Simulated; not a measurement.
Straining MoPt₂

These are results of DFT PBEsol, scalar-relativistic, plane waves, PAW, not measurements. Run with 420 eV cutoff, 14×10×6 k-mesh, Gaussian smearing of 0.10 eV, no spin polarisation.

Reference structure (relaxed):

```
CELL_PARAMETERS angstrom
2.74478 0.00000 0.00000
0.00000 3.93294 0.00000
0.00000 0.00000 8.26303
ATOMIC_POSITIONS crystal
Mo 0.00000 0.00000 0.00000
Mo 0.50000 0.50000 0.50000
Pt 0.50000 0.50000 0.83663
Pt 0.00000 0.00000 0.66337
Pt 0.00000 0.00000 0.33663
Pt 0.50000 0.50000 0.16337
```

Deformation: uniaxial strain along a, with the lengths of b and c and the atoms relaxed and the angles held, all within the symmetry that the strain leaves. Energies are extrapolated to zero smearing. On this cell's mesh the reference holds a stress of up to 0.19 GPa.

Spin–orbit coupling is left out, which can shift energies with elements as heavy as these.

| strain (%) | ΔE (meV/atom) | a (Å) | b (Å) | c (Å) |
| --- | --- | --- | --- | --- |
| -3.0 | 19.8 | 2.662 | 3.991 | 8.272 |
| -2.0 | 8.5 | 2.690 | 3.972 | 8.269 |
| -1.0 | 2.1 | 2.717 | 3.952 | 8.266 |
| +0.0 | 0.0 | 2.745 | 3.933 | 8.263 |
| +1.0 | 1.5 | 2.772 | 3.911 | 8.261 |
| +2.0 | 5.9 | 2.800 | 3.890 | 8.258 |
| +3.0 | 12.8 | 2.827 | 3.869 | 8.255 |

(1) What stiffness (1/V) d²E/dε² at zero strain does a cubic fit over all points give?

(2) How does the free axis b answer a small strain?

## Answers

(1) A cubic fit gives (1/V) d²E/dε² = 391 GPa at zero strain (Young's modulus along this axis, angles held).

(2) Between the innermost points its strain is -0.52 times the applied one.

Wall-clock times with 6 atoms in the input, where recorded: PBEsol single point, 40 s on one thread of Arm Neoverse V2; PBEsol cell relaxation (6 runs), 4.4 to 6.5 min each on one thread of Arm Neoverse V1. Launch command: `dft run input.yaml --threads 1 --pin off --max-ram 2560MiB --backend cpu --events-out ev --progress --plain --runs-dir out`. Each time covers all that its run computed. The hosts were shared, so the times are rough. The program was a development build.
